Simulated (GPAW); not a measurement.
The system is Mg2Ge.

```
Ge Mg
1.0
     0.00000    3.18900    3.18900
     3.18900    0.00000    3.18900
     3.18900    3.18900    0.00000
Ge Mg
1 2
Direct
  0.00000 0.00000 0.00000
  0.75000 0.75000 0.75000
  0.25000 0.25000 0.25000
```

| Item | Value |
| --- | --- |
| Program | GPAW 26.7.0 |
| Task | single point |
| Functional | PBE |
| Potentials or basis | GPAW PAW data sets (gpaw-data 1.2.1) |
| Cutoff | 800 eV |
| Basis | pw |
| k mesh | 7 × 7 × 7 |
| Occupations | fermi-dirac, width 0.05 eV |
| Spin | no spin polarisation |

On this cell: pressure 1.1 GPa; largest force zero by symmetry; band gap on the k mesh 0.27 eV, indirect (least direct gap 1.08 eV).

The same run follows on a disturbed copy (atoms moved at random, drawn with an rms of 0.05 Å):

```
Ge Mg
1.0
     0.00000    3.18900    3.18900
     3.18900    0.00000    3.18900
     3.18900    3.18900    0.00000
Ge Mg
1 2
Direct
  0.99220 0.99901 0.00850
  0.74735 0.75578 0.74387
  0.24822 0.25064 0.25047
```

**Question.** What does the disturbed cell give?

**Answer.** The energy moves by +2.0 meV/atom; pressure 1.2 GPa; largest force 0.225 eV/Å; band gap on the k mesh 0.24 eV, indirect (least direct gap 1.06 eV).

Forces on the atoms (eV/Å):
```
Ge  -0.123 -0.096  0.162
Mg   0.080  0.123 -0.124
Mg   0.043 -0.027 -0.038
```

Stress tensor (GPa, compression positive):
```
 1.18  0.08 -0.14
 0.08  1.19 -0.05
-0.14 -0.05  1.18
```

Caveats: an odd mesh through Γ misses points on the zone boundary, where band edges often lie.

Of two timed runs behind this (PBE single point; inputs of 3 atoms), the shorter needed 25 s of wall time and the longer 3.1 min, on one thread of Arm Neoverse V2. The hosts were shared with other jobs.
